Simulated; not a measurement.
# ThAs: equation of state, part 2 of 2

How stiff is ThAs, and at what volume does the pressure vanish? The cell is scaled evenly, atoms carried along, and solved with LAPW, PAW and all-electron datasets made for the crystal.

DFT PBE; a database cell (COD). «Crystal datasets» are all-electron PAW datasets made for this crystal.

### Step 7. Volume × 1.025, LAPW

The input, input.yaml:

```yaml
crystal:
  lattice:
    - [0.0, 3.0106788051, 3.0106788051]
    - [3.0106788051, 0.0, 3.0106788051]
    - [3.0106788051, 3.0106788051, 0.0]
  atoms:
    - { symbol: Th, position: [0.0, 0.0, 0.0] }
    - { symbol: As, position: [0.5, 0.5, 0.5] }
kpoints:
  mp_grid: { grid: [10, 10, 10] }
scf:
  occupations: { method: fermi_dirac, width: 0.05 }
hamiltonian:
  xc: pbe
  pseudopotentials: { kind: all_electron, lapw: { basis_error: 0.00025 } }
output:
  forces: true
  stress: true
  eigenvalues: true
```

Log (excerpt; [...] marks lines left out):

```text
LAPW: plane waves up to 7.585 Å⁻¹, error target 2.5e-4 eV per atom; small_component_spin mean_spin; As in spheres of 1.478 Å, 23 of its electrons in bands, Dirac shells []; Th in spheres of 1.532 Å, 30 of its electrons in bands, Dirac shells []
[...]
Pseudopotentials: kind: all_electron
Pseudopotential: Th, LAPW, valence charge 30, Koelling and Harmon's equation, gaussian nucleus
Pseudopotential: As, LAPW, valence charge 23, Koelling and Harmon's equation, gaussian nucleus
Functional definition: PBE
[...]
Crystal: 2 atoms, lattice volume = 54.579 Å³
Basis set: ecut = 219.1791788594677 eV, 411 PW (Γ), exchange–correlation at level 2
Bands: 32, of which v1, the nominal top of the filled ones, is band 27 counted from 1 (26 counted from 0)
Symmetry: 48 space group operations
Space group: Fm-3m (ITA 225), of the structure as read, at distance tolerance 3.8e-5 Å
k-points: 47 of 1000
[...]
SCF iter   1: F=—  HF=-780829.652833 eV  |F-HF|=—  |Δ(HF+E_count)|=         —  Δρ=2.23e-2  dr2=5.74e-1  ethr=1.08e-3  ⟨swp⟩=2.0  Hψ=9688  notcnv=0
[...]
the basis was enlarged: its passes take 230.3 KiB over the memory plan, 1 of 1 planned eigensolver slots
[...]
SCF iter  10: F=-780829.513635 eV  HF=-780829.513635 eV  |F-HF|=1.87e-8  |Δ(HF+E_count)|=   5.38e-8  Δρ=5.34e-6  dr2=3.44e-8  ethr=2.39e-10  ⟨swp⟩=3.0  Hψ=4764  notcnv=0
[...]
SCF converged after 10 iterations
Free energy (F): -780829.513635 eV
[...]
E sigma→0 (E₀):  -780829.507563 eV
Entropy (-TS):   -0.012143 eV (-6.072 meV/atom)
Fermi energy:    17.016796 eV
[...]
--- Forces (eV/Å), atoms counted from 1 ---
  atom   1  Th     0.00000000    -0.00000000    -0.00000000
  atom   2  As     0.00000000    -0.00000000     0.00000000
[...]
--- Stress (GPa, compression-positive) ---
       -0.487495       0.000000       0.000000
        0.000000      -0.487495       0.000000
        0.000000       0.000000      -0.487495
  P = ⅓ Tr σ = -0.4875 GPa (-4.875 kbar)
--- Band table (eV; the first three rows and the last of 47) ---
[...]
```

Run time: 19 s. Hardware: 1 thread, shared host.

This run gives: pressure -0.49 GPa; no gap.

### Step 8. Volume × 1.025, PAW

input.yaml: that of step 7 with these lines changed.

```diff
@@ -14,3 +14,3 @@
   xc: pbe
-  pseudopotentials: { kind: all_electron, lapw: { basis_error: 0.00025 } }
+  pseudopotentials: { kind: paw }
 output:
@@ -19 +19,2 @@
   eigenvalues: true
+  efg: { contact_densities: true }
```

Log (excerpt; [...] marks lines left out):

```text
Th: output.efg is read without spin–orbit coupling, which moves field gradients at and beside such atoms by some per cent and up to a factor of two; PAW files take it under magnetization.noncollinear and magnetization.spin_orbit
[...]
[... 4 set-up lines as earlier in the session ...]
[...]
Crystal: 2 atoms, lattice volume = 54.579 Å³
Basis set: ecut = 420 eV, 1067 PW (Γ), exchange–correlation on 60×60×60 points (8 copies of the dense FFT grid, shifted against one another)
Bands: 18, of which v1, the nominal top of the filled ones, is band 14 counted from 1 (13 counted from 0)
[... 2 set-up lines as earlier in the session ...]
k-points: 47 of 1000
[...]
  atom   1  Th    -0.00000000     0.00000000    -0.00000000
  atom   2  As     0.00000000     0.00000000    -0.00000000
[...]
--- Stress (GPa, compression-positive) ---
       -0.528736      -0.000000       0.000000
        0.000000      -0.528736      -0.000000
        0.000000      -0.000000      -0.528736
  P = ⅓ Tr σ = -0.5287 GPa (-5.287 kbar)
--- PAW observables at the nuclei: V_zz in 10²¹ V/m², potentials from the cell's mean, atoms counted from 1 ---
  atom   1  Th V_zz =    -0.000000   η = 0.0000   by run symmetry: forbidden
            electrostatic potential = -20417.843089 V   contact ρ = 31074640.520468 e/Å³
  atom   2  As V_zz =    +0.000000   η = 0.0000   by run symmetry: forbidden
            electrostatic potential = -4522.162529 V   contact ρ = 235490.297341 e/Å³
--- Band table (eV; the first three rows and the last of 47) ---
  k-point 0: bands = ["-26.3680", "-21.6361", "-21.6361", "-21.6181", "-21.6181", "-21.6181", "-4.1053", "-4.1053", "-4.1053", "1.9790", "11.9771", "11.9771", "11.9771", "13.7067", "13.7067", "13.7067", "14.5884", "14.8208"]
[...]
```

Wall time 5.2 s (1 thread, shared host).

This run gives: pressure -0.53 GPa; no gap.

### Step 9. Volume × 1.05, LAPW

The input, input.yaml:

```yaml
crystal:
  lattice:
    - [0.0, 3.0349595214, 3.0349595214]
    - [3.0349595214, 0.0, 3.0349595214]
    - [3.0349595214, 3.0349595214, 0.0]
  atoms:
    - { symbol: Th, position: [0.0, 0.0, 0.0] }
    - { symbol: As, position: [0.5, 0.5, 0.5] }
kpoints:
  mp_grid: { grid: [10, 10, 10] }
scf:
  occupations: { method: fermi_dirac, width: 0.05 }
hamiltonian:
  xc: pbe
  pseudopotentials: { kind: all_electron, lapw: { basis_error: 0.00025 } }
output:
  forces: true
  stress: true
  eigenvalues: true
```

Log (excerpt; [...] marks lines left out):

```text
LAPW: plane waves up to 7.501 Å⁻¹, error target 2.5e-4 eV per atom; small_component_spin mean_spin; As in spheres of 1.490 Å, 23 of its electrons in bands, Dirac shells []; Th in spheres of 1.545 Å, 30 of its electrons in bands, Dirac shells []
[...]
[... 4 set-up lines as earlier in the session ...]
[...]
Crystal: 2 atoms, lattice volume = 55.910 Å³
Basis set: ecut = 214.37469242316934 eV, 411 PW (Γ), exchange–correlation at level 2
Bands: 32, of which v1, the nominal top of the filled ones, is band 27 counted from 1 (26 counted from 0)
[... 2 set-up lines as earlier in the session ...]
k-points: 47 of 1000
[...]
SCF iter   1: F=—  HF=-780829.644274 eV  |F-HF|=—  |Δ(HF+E_count)|=         —  Δρ=2.23e-2  dr2=6.01e-1  ethr=1.14e-3  ⟨swp⟩=2.0  Hψ=9672  notcnv=0
[...]
the basis was enlarged: its passes take 230.3 KiB over the memory plan, 1 of 1 planned eigensolver slots
[...]
SCF iter  10: F=-780829.500097 eV  HF=-780829.500097 eV  |F-HF|=3.60e-8  |Δ(HF+E_count)|=   5.39e-8  Δρ=6.29e-6  dr2=4.89e-8  ethr=2.63e-10  ⟨swp⟩=3.0  Hψ=4746  notcnv=0
[...]
SCF converged after 10 iterations
Free energy (F): -780829.500097 eV
[...]
E sigma→0 (E₀):  -780829.493832 eV
Entropy (-TS):   -0.012531 eV (-6.265 meV/atom)
Fermi energy:    16.580715 eV
[...]
--- Forces (eV/Å), atoms counted from 1 ---
  atom   1  Th     0.00000000     0.00000000    -0.00000000
  atom   2  As     0.00000000     0.00000000    -0.00000000
[...]
--- Stress (GPa, compression-positive) ---
       -2.719843       0.000000      -0.000000
        0.000000      -2.719843      -0.000000
       -0.000000      -0.000000      -2.719843
  P = ⅓ Tr σ = -2.7198 GPa (-27.198 kbar)
--- Band table (eV; the first three rows and the last of 47) ---
[...]
```

It took 20 s on 1 thread, shared host.

Result: pressure -2.72 GPa; no gap.

### Step 10. Volume × 1.05, PAW

input.yaml: that of step 9 with these lines changed.

```diff
@@ -14,3 +14,3 @@
   xc: pbe
-  pseudopotentials: { kind: all_electron, lapw: { basis_error: 0.00025 } }
+  pseudopotentials: { kind: paw }
 output:
@@ -19 +19,2 @@
   eigenvalues: true
+  efg: { contact_densities: true }
```

Log (excerpt; [...] marks lines left out):

```text
Th: output.efg is read without spin–orbit coupling, which moves field gradients at and beside such atoms by some per cent and up to a factor of two; PAW files take it under magnetization.noncollinear and magnetization.spin_orbit
[...]
[... 4 set-up lines as earlier in the session ...]
[...]
Crystal: 2 atoms, lattice volume = 55.910 Å³
Basis set: ecut = 420 eV, 1067 PW (Γ), exchange–correlation on 60×60×60 points (8 copies of the dense FFT grid, shifted against one another)
Bands: 18, of which v1, the nominal top of the filled ones, is band 14 counted from 1 (13 counted from 0)
[... 2 set-up lines as earlier in the session ...]
k-points: 47 of 1000
[...]
  atom   1  Th    -0.00000000     0.00000000    -0.00000000
  atom   2  As     0.00000000    -0.00000000     0.00000000
[...]
--- Stress (GPa, compression-positive) ---
       -2.757912       0.000000       0.000000
        0.000000      -2.757912       0.000000
        0.000000       0.000000      -2.757912
  P = ⅓ Tr σ = -2.7579 GPa (-27.579 kbar)
--- PAW observables at the nuclei: V_zz in 10²¹ V/m², potentials from the cell's mean, atoms counted from 1 ---
  atom   1  Th V_zz =    -0.000000   η = 0.0000   by run symmetry: forbidden
            electrostatic potential = -20417.266680 V   contact ρ = 31074635.889399 e/Å³
  atom   2  As V_zz =    -0.000000   η = 0.0000   by run symmetry: forbidden
            electrostatic potential = -4521.689998 V   contact ρ = 235490.426110 e/Å³
--- Band table (eV; the first three rows and the last of 47) ---
  k-point 0: bands = ["-26.8176", "-22.0058", "-22.0058", "-21.9890", "-21.9890", "-21.9890", "-4.5478", "-4.5478", "-4.5478", "1.6897", "11.6279", "11.6279", "11.6279", "13.3549", "13.3549", "13.3549", "14.1983", "14.4259"]
[...]
```

Wall time 5 s (1 thread, shared host).

In short: pressure -2.76 GPa; no gap.

### Step 11. Volume × 1.05, crystal datasets

input.yaml: that of step 10 with these lines changed.

```diff
@@ -14,3 +14,3 @@
   xc: pbe
-  pseudopotentials: { kind: paw }
+  pseudopotentials: { kind: all_electron, datasets: crystal }
 output:
```

Log (excerpt; [...] marks lines left out):

```text
[...]
Th: output.efg is read without spin–orbit coupling, which moves field gradients at and beside such atoms by some per cent and up to a factor of two; PAW files take it under magnetization.noncollinear and magnetization.spin_orbit
[...]
[... 4 set-up lines as earlier in the session ...]
[...]
Crystal: 2 atoms, lattice volume = 55.910 Å³
Basis set: ecut = 300 eV, 645 PW (Γ), exchange–correlation on 50×50×50 points (8 copies of the dense FFT grid, shifted against one another)
Bands: 18, of which v1, the nominal top of the filled ones, is band 14 counted from 1 (13 counted from 0)
[... 1 set-up line as earlier in the session ...]
[...]
  atom   1  Th    -0.00000000    -0.00000000     0.00000000
  atom   2  As     0.00000000    -0.00000000     0.00000000
[...]
--- Stress (GPa, compression-positive) ---
       -2.720883       0.000000      -0.000000
        0.000000      -2.720883      -0.000000
       -0.000000       0.000000      -2.720883
  P = ⅓ Tr σ = -2.7209 GPa (-27.209 kbar)
--- PAW observables at the nuclei: V_zz in 10²¹ V/m², potentials from the cell's mean, atoms counted from 1 ---
  atom   1  Th V_zz =    -0.000000   η = 0.0000   by run symmetry: forbidden
            electrostatic potential = -20417.441465 V   contact ρ = 31047098.569854 e/Å³
  atom   2  As V_zz =    +0.000000   η = 0.0000   by run symmetry: forbidden
            electrostatic potential = -4521.617487 V   contact ρ = 235561.763608 e/Å³
--- Band table (eV; the first three rows and the last of 47) ---
  k-point 0: bands = ["-23.4616", "-18.6667", "-18.6667", "-18.6499", "-18.6499", "-18.6499", "-1.1963", "-1.1963", "-1.1963", "5.0383", "14.9778", "14.9778", "14.9778", "16.7026", "16.7026", "16.7026", "17.5536"]
[...]
```

Run time: 12 s. Hardware: 1 thread, shared host.

Read from it: pressure -2.72 GPa; no gap.

### Step 12. Fits

The rows at scale 1 come from earlier runs of the unscaled cell with the same settings.

| method | volume (Å³/atom) | F above the lowest (meV/atom) | pressure (GPa) |
| --- | --- | --- | --- |
| LAPW | 25.293 | 45.0 | 8.28 |
| LAPW | 25.958 | 17.6 | 4.97 |
| LAPW | 26.624 | 3.1 | 2.06 |
| LAPW | 27.289 | 0.0 | -0.49 |
| LAPW | 27.955 | 6.8 | -2.72 |
| PAW | 25.293 | 44.4 | 8.23 |
| PAW | 25.958 | 17.2 | 4.92 |
| PAW | 26.624 | 3.0 | 2.02 |
| PAW | 27.289 | 0.0 | -0.53 |
| PAW | 27.955 | 6.9 | -2.76 |
| crystal datasets | 25.293 | – | 8.28 |
| crystal datasets | 26.624 | – | 2.06 |
| crystal datasets | 27.955 | – | -2.72 |

### Step 13. Results

This closing draws on all 2 parts.

| quantity | value |
| --- | --- |
| equilibrium volume (LAPW) | 27.155 Å³/atom |
| bulk modulus (LAPW) | 100 GPa |
| its pressure derivative (LAPW) | 4.3 |
| equilibrium volume (PAW) | 27.144 Å³/atom |
| bulk modulus (PAW) | 100 GPa |
| its pressure derivative (PAW) | 4.4 |

What this shows: By LAPW, the pressure vanishes at 27.16 Å³/atom (+2.0 % from the starting cell) and the bulk modulus there is 100 GPa (Birch-Murnaghan, third order). PAW's volume lies -0.04 % and its modulus less than 0.1 % from LAPW's. No thermal or zero-point expansion is included. Spin-orbit coupling is left out, though the cell holds Th; in elements this heavy it can shift bands and gaps by tenths of an eV.
